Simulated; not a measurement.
## Li2CO3: reading a single point

```xyz
12
Lattice="4.1869 2.4952 0.0000 4.1869 -2.4952 0.0000 2.5703 0.0000 -5.6399" Properties=species:S:1:pos:R:3 pbc="T T T"
Li    6.2980   -0.2495   -0.9024
Li    3.3609   -0.2495   -1.9176
Li    4.6460    0.2495   -4.7375
Li    7.5831    0.2495   -3.7223
O     2.9620   -0.3344   -3.8351
O     9.2672   -0.3344   -4.6247
O     7.9820    0.3344   -1.8048
O     1.6768    0.3344   -1.0152
C     6.1146   -2.2107   -4.2299
C     4.8294    2.2107   -1.4100
O     6.1146   -0.9332   -4.2299
O     4.8294    0.9332   -1.4100
```

Method: r2SCAN, no spin polarisation; PAW, plane waves to 500 eV, 5×5×4 Γ-centred mesh, fermi-dirac occupations (width 0.1 eV), atoms fixed.

Is there a gap, and of what kind?

The gap is 5.97 eV, indirect (the least direct gap found is 6.09 eV). A semilocal functional usually gives too small a gap.

Which orbitals make up the band edges?

Within 0.7 eV of the edges, the states project mainly on O p (98 %) below the gap and on C p (46 %) and O p (33 %) above it.

Which atom feels the largest force, and which way?

The largest is on C9 (and as large on other atoms): 1.61 eV/Å, components (0.00, 1.61, 0.00). It makes 119° with the line to a nearest neighbour, O5 at 1.27 Å.

How is the charge shared?

Bader charges in e: Li +0.90, C +2.43, O -1.43 to -1.38. In the mean C gives up most and O takes most.

Origin: a database entry at a rescaled volume. Caveats: atoms or cell far from equilibrium.

Time and hardware: the run behind this (12 atoms in its input) needed 2.2 min of wall time on one thread (processor not recorded). The program was a development build.
